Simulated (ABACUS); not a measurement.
## TiBr2 under changes of volume

One of the cells (24.681 Å³/atom); the others are scaled copies at fixed shape and fractional positions:

```
CELL_PARAMETERS angstrom
3.62900 0.00000 0.00000
-1.81450 3.14281 0.00000
0.00000 0.00000 6.49200
ATOMIC_POSITIONS crystal
Br 0.66667 0.33333 0.75000
Br 0.33333 0.66667 0.25000
Ti 0.00000 0.00000 0.00000
```

```yaml
Program: ABACUS 3.10.1
Functional: PBE
Potentials_or_basis: PseudoDojo NC SR 0.4.1 PBE standard
Cutoff: 1143 eV
Density_cutoff: 4572 eV
Basis: plane waves
k_mesh: 8 × 8 × 4
Occupations: fermi-dirac, width 0.05 eV
Spin: no spin polarisation
```

```tsv
volume (Å³/atom)	energy over the lowest point (meV/atom)	pressure (GPa)	largest force (eV/Å)
23.200	?	?	?
23.694	1.95	1.3	0.187
24.187	0.00	0.1	0.030
24.681	1.56	-1.0	0.114
25.175	6.26	-1.9	0.247
25.668	13.73	-2.8	0.368
26.162	23.69	-3.6	0.480
```

**Question.** What does the run at 23.200 Å³/atom give?

**Answer.** Energy over the lowest point 7.83 meV/atom; pressure 2.6 GPa; largest force 0.357 eV/Å.

Worked out: A Birch-Murnaghan fit of order 3 (a polynomial in V^(-2/3)) to the other rows has its minimum at 24.20 Å³/atom with B0 = V·E''(V) = 56 GPa and B' = 4.7 at fixed shape and positions, which overstates the stiffness. It gives 7.87 meV/atom at 23.200 Å³/atom, against the run's 7.83, and -dE/dV = 2.6 GPa, against 2.6.

Energies are extrapolated to zero smearing.

Caveats: the cell's inner coordinates are idealised or old, which leaves forces on the atoms; this functional lacks dispersion, which binds the layers, so the pressure and a relaxed spacing across them are unreliable.

Run times: 7 timed runs behind this (PBE equation of state; inputs of 3 atoms) needed 18 to 28 s of wall time each (median 22 s), on 4 MPI ranks of Intel Xeon Platinum 8375C (Ice Lake). Launch command: `OMP_NUM_THREADS=1 mpirun -np 4 abacus > log`. The hosts were shared with other jobs.
